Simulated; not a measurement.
Crystal: GaGeTe.

```
Te Ge Ga
1.0
     2.03608    1.17553   12.00491
    -2.03608    1.17553   12.00491
     0.00000   -2.35107   12.00491
Te Ge Ga
2 2 2
Cartesian
  0.0000 0.0000 31.9222
  0.0000 0.0000 4.0925
  0.0000 0.0000 24.4095
  0.0000 0.0000 11.6053
  0.0000 0.0000 26.8456
  0.0000 0.0000 9.1691
```

The cell is a database's computed one.

Base run:

```yaml
Program: an electronic-structure code
Functional: r2SCAN
Potentials_or_basis: built-in PAW
Cutoff: "500 eV (not typed: the program's choice for these potentials)"
k_mesh: 8 × 8 × 8
Occupations: fermi-dirac, width 0.05 eV
Spin: no spin polarisation
```

Its results: band gap on the k mesh 0.60 eV, direct; pressure -0.1 GPa; largest force 0.011 eV/Å.

Question: The run is repeated on the same cell with these changes: functional from r2SCAN to LDA; cutoff from 500 eV (not typed: the program's choice for these potentials) to 420 eV (not typed: the program's choice for these potentials). What comes out?

Answer: Band gap on the k mesh 0.11 eV, direct; pressure -2.1 GPa; largest force 0.131 eV/Å.

r2SCAN gives the wider gap, since meta-GGAs in the generalised Kohn-Sham scheme recover part of the derivative discontinuity.

Caveats: spin-orbit coupling is left out, which moves the levels of the heavy elements; the PAW data sets come from PBE, with cores solved anew for the run's functional, which leaves a small shift of forces and pressure.

Wall time of the runs with 6 atoms in the input: r2SCAN band structure, 61 s on 2 threads of AMD EPYC 7R43 (Zen 3); LDA band structure, 63 s on one thread of Intel Xeon at 2.3 GHz. Launch command of the longer: `dft run input.yaml --threads 1 --pin off --max-ram 3584MiB --backend cpu --events-out ev --progress --plain --runs-dir out`. This isn't a like-for-like benchmark. The hosts were shared, and the program was a development build.
